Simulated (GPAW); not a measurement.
# HfC (Fm-3m) in GPAW: equation of state with r2SCAN

Aim: the equation of state of HfC with r2SCAN.

Program: GPAW 26.7.0. These are calculated values, not measurements. Logs are shortened: lines on timing, memory, paths and dates and some standing lists are left out, and cuts for length are marked. The log counts tension as positive stress, the text compression.

## (1) Starting point

Symmetry: Fm-3m, No. 225, cubic system. The conventional cell has a = 4.650 Å, b = 4.650 Å, c = 4.650 Å, α = 90.00°, β = 90.00°, γ = 90.00°. Around Hf (site symmetry m-3m) lie 6 C at 2.33 Å. C (site symmetry m-3m) is surrounded by 6 Hf at 2.33 Å.

## (2) Equation of state, r2SCAN

Input file run.py:

```python
from ase import Atoms
from ase.eos import EquationOfState
from ase.io import Trajectory
from ase.units import GPa
from gpaw import GPAW, PW

atoms = Atoms(['Hf', 'C'],
              cell=[[0.0, 2.325, 2.325],
                    [2.325, 0.0, 2.325],
                    [2.325, 2.325, 0.0]],
              scaled_positions=[[0.5, 0.5, 0.5],
                                [0.0, 0.0, 0.0]],
              pbc=True)

traj = Trajectory('eos.traj', 'w')
volumes, energies = [], []
for x in [0.94, 0.96, 0.98, 1.0, 1.02, 1.04, 1.06]:
    a = atoms.copy()
    a.set_cell(atoms.cell * x**(1 / 3), scale_atoms=True)
    calc = GPAW(mode=PW(800),
                xc='MGGA_X_R2SCAN+MGGA_C_R2SCAN',
                kpts={'size': (10, 10, 10), 'gamma': True},
                occupations={'name': 'fermi-dirac', 'width': 0.05},
                nbands=18,
                convergence={'density': 1e-05, 'energy': 1e-05},
                maxiter=150,
                txt=f'eos-{x:.2f}.txt')
    a.calc = calc
    energies.append(a.get_potential_energy(force_consistent=True))
    volumes.append(a.get_volume())
    p = -a.get_stress()[:3].mean() / GPa
    calc.write(f'eos-{x:.2f}.gpw')
    traj.write(a)
    print(f'{x:.2f} {volumes[-1]:10.4f} A^3 {energies[-1]:14.6f} eV {p:9.3f} GPa', flush=True)

v0, e0, B = EquationOfState(volumes, energies, eos='birchmurnaghan').fit()
print(f'V0 = {v0:.4f} A^3, E0 = {e0:.6f} eV, B0 = {B / GPa:.2f} GPa')
```

Potentials or basis: GPAW PAW data sets (gpaw-data 1.2.1), pw.

Launch:

```sh
OMP_NUM_THREADS=1 python run.py
```

Output:

```text
__  _  _
 | _ |_)|_||  |
 |__||  | ||/\| - 26.7.0

Input parameters:
  mode=PW(ecut=800.0),
  convergence={'density': 1e-05, 'energy': 1e-05},
  kpts=MonkhorstPack(size=(10, 10, 10), gamma=True),
  maxiter=150,
  nbands=18,
  occupations=Occupations(name='fermi-dirac', width=0.05),
  xc=XC(name='MGGA_X_R2SCAN+MGGA_C_R2SCAN')

Diagonalizing LCAO Hamiltonian
Converting LCAO to pw mode

              Hf

       C

Atoms  # Å, Bohr magnetons
|   | symbol |        x |        y |        z |    initial magnetic moments |
|---|--------|----------|----------|----------|-----------------------------|
| 0 |     Hf | 2.277538 | 2.277538 | 2.277538 | ( 0.0000,  0.0000,  0.0000) |
| 1 |      C | 0.000000 | 0.000000 | 0.000000 | ( 0.0000,  0.0000,  0.0000) |

Unit cell  # Å
| periodic |        x |        y |        z |  lengths |    angles |
|----------|----------|----------|----------|----------|-----------|
|      yes | 0.000000 | 2.277538 | 2.277538 | 3.220925 | 60.000000 |
|      yes | 2.277538 | 0.000000 | 2.277538 | 3.220925 | 60.000000 |
|      yes | 2.277538 | 2.277538 | 0.000000 | 3.220925 | 60.000000 |

Number of symmetries: 48
Symmetry operations  # r_c * U_cc + t_c -> r_c
|    | kind |            matrix            |
|----|------|------------------------------|
|  0 |  σ   |  1, 0, 0,  1, 0,-1,  1,-1, 0 |
|  1 |  C2  |  1, 0, 0,  1,-1, 0,  1, 0,-1 |
|  2 |  E   |  1, 0, 0,  0, 1, 0,  0, 0, 1 |
|  3 |  σ   |  1, 0, 0,  0, 0, 1,  0, 1, 0 |
|  4 |  C4  |  1, 0,-1,  1, 0, 0,  1,-1, 0 |
|  5 |  S6  |  1, 0,-1,  1,-1, 0,  1, 0, 0 |
|  6 |  σ   |  1, 0,-1,  0, 1,-1,  0, 0,-1 |
|  7 |  C3  |  1, 0,-1,  0, 0,-1,  0, 1,-1 |
|  8 |  S6  |  1,-1, 0,  1, 0, 0,  1, 0,-1 |
|  9 |  C4  |  1,-1, 0,  1, 0,-1,  1, 0, 0 |
| 10 |  C3  |  1,-1, 0,  0,-1, 1,  0,-1, 0 |
| 11 |  σ   |  1,-1, 0,  0,-1, 0,  0,-1, 1 |
| 12 |  σ   |  0, 1, 0,  1, 0, 0,  0, 0, 1 |
| 13 |  C4  |  0, 1, 0,  0, 1,-1, -1, 1, 0 |
| 14 |  C3  |  0, 1, 0,  0, 0, 1,  1, 0, 0 |
| 15 |  S6  |  0, 1, 0, -1, 1, 0,  0, 1,-1 |
| 16 |  C2  |  0, 1,-1,  1, 0,-1,  0, 0,-1 |
| 17 |  σ   |  0, 1,-1,  0, 1, 0, -1, 1, 0 |
| 18 |  S4  |  0, 1,-1,  0, 0,-1,  1, 0,-1 |
| 19 |  C4  |  0, 1,-1, -1, 1, 0,  0, 1, 0 |
| 20 |  C3  |  0, 0, 1,  1, 0, 0,  0, 1, 0 |
| 21 |  σ   |  0, 0, 1,  0, 1, 0,  1, 0, 0 |
| 22 |  S6  |  0, 0, 1,  0,-1, 1, -1, 0, 1 |
| 23 |  C4  |  0, 0, 1, -1, 0, 1,  0,-1, 1 |
| 24 |  S4  |  0, 0,-1,  1, 0,-1,  0, 1,-1 |
| 25 |  C3  |  0, 0,-1,  0, 1,-1,  1, 0,-1 |
| 26 |  C2  |  0, 0,-1,  0,-1, 0, -1, 0, 0 |
| 27 |  S6  |  0, 0,-1, -1, 0, 0,  0,-1, 0 |
| 28 |  S4  |  0,-1, 1,  1,-1, 0,  0,-1, 0 |
| 29 |  C4  |  0,-1, 1,  0, 0, 1, -1, 0, 1 |
| 30 |  C2  |  0,-1, 1,  0,-1, 0,  1,-1, 0 |
| 31 |  σ   |  0,-1, 1, -1, 0, 1,  0, 0, 1 |
| 32 |  C3  |  0,-1, 0,  1,-1, 0,  0,-1, 1 |
| 33 |  S6  |  0,-1, 0,  0, 0,-1, -1, 0, 0 |
| 34 |  S4  |  0,-1, 0,  0,-1, 1,  1,-1, 0 |
| 35 |  C2  |  0,-1, 0, -1, 0, 0,  0, 0,-1 |
| 36 |  C2  | -1, 1, 0,  0, 1, 0,  0, 1,-1 |
| 37 |  S6  | -1, 1, 0,  0, 1,-1,  0, 1, 0 |
| 38 |  S4  | -1, 1, 0, -1, 0, 1, -1, 0, 0 |
| 39 |  C3  | -1, 1, 0, -1, 0, 0, -1, 0, 1 |
| 40 |  S6  | -1, 0, 1,  0, 0, 1,  0,-1, 1 |
| 41 |  C2  | -1, 0, 1,  0,-1, 1,  0, 0, 1 |
| 42 |  C3  | -1, 0, 1, -1, 1, 0, -1, 0, 0 |
| 43 |  S4  | -1, 0, 1, -1, 0, 0, -1, 1, 0 |
| 44 |  C2  | -1, 0, 0,  0, 0,-1,  0,-1, 0 |
| 45 |  i   | -1, 0, 0,  0,-1, 0,  0, 0,-1 |
| 46 |  σ   | -1, 0, 0, -1, 1, 0, -1, 0, 1 |
| 47 |  C2  | -1, 0, 0, -1, 0, 1, -1, 1, 0 |

BZ-sampling:
  Number of BZ points: 1000
  Number of IBZ points: 47

  Monkhorst-Pack size: [10, 10, 10]
  Monkhorst-Pack shift: [0.05, 0.05, 0.05]

K-points  # in reciprocal-cell coordinates
|     |                                coordinates |     weight |
|-----|--------------------------------------------|------------|
|   0 | (  0.00000000,   0.00000000,   0.00000000) | 0.00100000 |
|   1 | (  0.10000000,   0.10000000,   0.00000000) | 0.00600000 |
|   2 | (  0.10000000,   0.10000000,   0.10000000) | 0.00800000 |
|   3 | (  0.20000000,   0.10000000,   0.10000000) | 0.01200000 |
|   4 | (  0.20000000,   0.20000000,   0.00000000) | 0.00600000 |
|   5 | (  0.20000000,   0.20000000,   0.10000000) | 0.02400000 |
|   6 | (  0.20000000,   0.20000000,   0.20000000) | 0.00800000 |
|   7 | (  0.30000000,   0.20000000,   0.10000000) | 0.02400000 |
|   8 | (  0.30000000,   0.20000000,   0.20000000) | 0.02400000 |
|   9 | (  0.30000000,   0.30000000,   0.00000000) | 0.00600000 |
| ... |                                            |            |
|  46 | (  0.50000000,   0.50000000,   0.50000000) | 0.00400000 |

Plane wave coefficients: 1243
Cutoff: 800.0 eV

Spin-components: 1 (collinear spins)
Bands:           18
Projectors:      11
Spin-degeneracy: 2
Datatype:        complex128

Parallelization:
  kpt:    1
  domain: 1
  band:   1

Density:
  Valence electrons: 16.0
  Components: 1
  Grid points: [24 24 24]
  Charge: 0.0  # |e|

Potential:
  Grid points: [24 24 24]

species:
  Hf:
    name:    Hafnium
    Z:       72.0
    valence: 12
    core:    60
    charge:  0.0  # [|e|]
    compensation charges:
      type: gauss
      rc: 0.41  # [Å]
      lmax: 2
    cutoffs:
      filter: 2.36  # [Å]
      core: 4.02  # [Å]
    projectors
    | kind |    occ | energy [eV] | rcut [Å] |
    |------|--------|-------------|----------|
    |   5s |  2.000 |     -66.831 |    1.397 |
    |   6s |  2.000 |      -5.097 |    1.397 |
    |   5p |  6.000 |     -35.599 |    1.307 |
    |   6p |  0.000 |      -1.401 |    1.307 |
    |   5d |  2.000 |      -2.699 |    1.334 |
    |    d |        |      24.513 |    1.334 |

    Using partial waves for Hf as LCAO basis

  C:
    name:    Carbon
    Z:       6.0
    valence: 4
    core:    2
    charge:  0.0  # [|e|]
    compensation charges:
      type: gauss
      rc: 0.20  # [Å]
      lmax: 2
    cutoffs:
      filter: 1.14  # [Å]
      core: 1.14  # [Å]
    projectors
    | kind |    occ | energy [eV] | rcut [Å] |
    |------|--------|-------------|----------|
    |   2s |  2.000 |     -13.751 |    0.635 |
    |   2p |  2.000 |      -5.284 |    0.635 |
    |    s |        |      13.461 |    0.635 |
    |    p |        |      21.927 |    0.635 |
    |    d |        |       0.000 |    0.635 |

    Using partial waves for C as LCAO basis

Reference energy: -410913.743391  # eV

eigensolver:
  PPCG
  Converge bands: occupied
  niter=2

density mixing:
  MSR1-Mixer
  Pratt-step length: 0.05
  Maximum mixing coefficient: 0.75
  Old densities: 10
  SVD Regularization: 0.005
  Good broyden scale: 1.0
  Trust region scale: 1.0
  Backstep threshold: 4.0
  History deletion threshold: 6.0
  Fourier metric: weight=20.0, sigma=0.015

occupation numbers:
  Fermi-Dirac:
    width: 0.0500  # eV

poisson solver:
  ecut: 6400.0  # eV

xc functional:
  name: MGGA_X_R2SCAN+MGGA_C_R2SCAN with 2 nearest neighbor stencil

convergence criteria:
[... 6 lines left out ...]
|iter     | |      energy | eigst |  dens |
|---------|-|-------------|-------|-------|
|iter:   1| |  -36.210304 | -0.27 |       |
|iter:   2| |  -33.314884 | -1.53 | -0.84 |
|iter:   3| |  -32.377992 | -1.30 | -0.89 |
|iter:   4| |  -32.396704 | -2.37 | -1.58 |
|iter:   5| |  -32.413707 | -2.96 | -1.84 |
|iter:   6| |  -32.413723 | -5.09 | -2.89 |
|iter:   7| |  -32.413738c| -5.59 | -3.42 |
|iter:   8| |  -32.413743c| -6.37 | -4.01 |
|iter:   9| |  -32.413743c| -8.39c| -4.87 |
|iter:  10| |  -32.413743c| -7.74c| -5.32c|

Converged in 10 steps
Energy contributions relative to reference atoms: (reference = -410913.743391)

Energy contributions:
  Kinetic:          40.528972
  Coulomb:         -38.536034
  Zero:             -0.444279
  External:          0.000000
  Xc:              -33.961421
  Entropy:          -0.001961
  Spinorbit:         0.000000
  ----------------------------
  Free energy:     -32.414723
  Extrapolated:    -32.413743

dipole moment: (-9.053135, -9.053135, -9.053135)  # |e|*Ang

Fermi level: 11.781
Eigenvalues  # (at kpt = [0.000, 0.000, 0.000])
| band index |      eig [eV] | occ [0-2] |
|------------|---------------|-----------|
|          0 |       -50.826 |     2.000 |
|          1 |       -18.771 |     2.000 |
|          2 |       -18.771 |     2.000 |
|          3 |       -18.771 |     2.000 |
|          4 |        -1.577 |     2.000 |
|          5 |        12.806 |     0.000 |
|          6 |        12.806 |     0.000 |
|          7 |        12.806 |     0.000 |
|          8 |        13.375 |     0.000 |
|          9 |        13.375 |     0.000 |
|         10 |        13.375 |     0.000 |
|         11 |        15.429 |     0.000 |
|         12 |        15.429 |     0.000 |
|        ... |               |           |
|         17 |        37.944 |     0.000 |

No gap
No difference between direct/indirect transitions

Stress tensor  # eV/Ang^3
|         x |         y |         z |
|-----------|-----------|-----------|
| -0.107117 |  0.000000 |  0.000000 |
|  0.000000 | -0.107117 |  0.000000 |
|  0.000000 |  0.000000 | -0.107117 |

# Writing to eos-0.94.gpw (mode='')
```

It took 4.5 min on 1 thread of Intel Xeon 6975P-C (Granite Rapids), shared host; peak memory 0.89 GiB.

Results:

```yaml
Equilibrium_volume: "12.57 Å³/atom (rough: see the caveat)"
Bulk_modulus: 249 GPa (rough)
```

Energy against volume, from the lowest point:
```
volume (Å³/atom)  energy (meV/atom)
          11.814              38.86
          12.065              16.68
          12.317               4.02
          12.568               0.00
          12.819               3.82
          13.071              14.74
          13.322              32.07
```

Caveat: the PAW data sets were made with another functional, which shifts forces and pressure a little. Spin-orbit coupling is left out, which matters for the levels of Hf.

## (3) For comparison

An earlier run on the cell as given: functional PBEsol; potentials or basis PAW data sets generated in the run's folder for this functional; cutoff 800 eV; basis pw; k mesh 10 × 10 × 10; occupations fermi-dirac, width 0.05 eV; no spin polarisation.

* Pressure: -5.3 GPa
* Band gap on the k mesh: none (metal or under the smearing width)
